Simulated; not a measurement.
# NbRu (Pm-3m): a single-point run

The task is a single-point run on NbRu (Pm-3m). The structure is shown as the input types it.

Program: an electronic-structure code. Level of theory: DFT r2SCAN, scalar-relativistic, plane waves, PAW. These are calculated values, not measurements.

1 further run of the same task is left out (it didn't finish).

### Step 1. The system as given

Symmetry: Pm-3m, No. 221, cubic system. The conventional cell has a = 3.159 Å, b = 3.159 Å, c = 3.159 Å, α = 90.00°, β = 90.00°, γ = 90.00°. Around Nb (site symmetry m-3m) lie 8 Ru at 2.74 Å. Ru (site symmetry m-3m) is surrounded by 8 Nb at 2.74 Å.

Structure file:

```cif
data_structure
_symmetry_space_group_name_H-M 'Pm-3m'
_symmetry_Int_Tables_number 221
_cell_length_a 3.1593
_cell_length_b 3.1593
_cell_length_c 3.1593
_cell_angle_alpha 90.000
_cell_angle_beta 90.000
_cell_angle_gamma 90.000
_cell_volume 31.53
loop_
_atom_site_label
_atom_site_type_symbol
_atom_site_symmetry_multiplicity
_atom_site_Wyckoff_symbol
_atom_site_fract_x
_atom_site_fract_y
_atom_site_fract_z
_atom_site_occupancy
Nb1 Nb 1 a 0.00000 0.00000 0.00000 1
Ru1 Ru 1 b 0.50000 0.50000 0.50000 1
```

### Step 2. The calculation

The input, input.yaml:

```yaml
crystal:
  lattice:
    - [3.1593038135, 0.0, 0.0]
    - [0.0, 3.1593038135, 0.0]
    - [0.0, 0.0, 3.1593038135]
  atoms:
    - { symbol: Nb, position: [0.0, 0.0, 0.0] }
    - { symbol: Ru, position: [0.5, 0.5, 0.5] }
basis:
  ecutwfc: 500
  ecutrho_ratio: 4
kpoints:
  mp_grid: { grid: [10, 10, 10] }
hamiltonian:
  xc: r2scan
scf:
  occupations: { method: gaussian, width: 0.05 }
  mixing: { algorithm: anderson, beta: 0.001, ndim: 1 }
  max_iter: 80
output:
  forces: true
  stress: true
```

Run with:

```bash
$ dft run input.yaml --threads 4 --pin off --max-ram 7168MiB --backend cpu --events-out ev --progress --plain --runs-dir out
```

What happens when this is run?

The program finished normally. That alone doesn't make the input a sound one.

The suspect setting: scf.mixing.algorithm is anderson; scf.mixing.beta is 0.001; scf.mixing.ndim is 1. What could go wrong: mixing too weak. The residual crept for many cycles and then fell at once, which so weak a step can't do by itself: the program changed its mixing. Several mixing settings were changed at once, so this run can't tell how much each is to blame.

Run again and compare: delete scf.mixing.algorithm, scf.mixing.beta and scf.mixing.ndim (the default then holds).

Of two timed runs behind this (inputs of 2 atoms), the shorter took 0.67 s of wall time and the longer 3 s, on 4 threads of Intel Xeon 6975P-C (Granite Rapids). Among them: r2SCAN single point, 0.67 s. The hosts were shared, and the program was a development build.
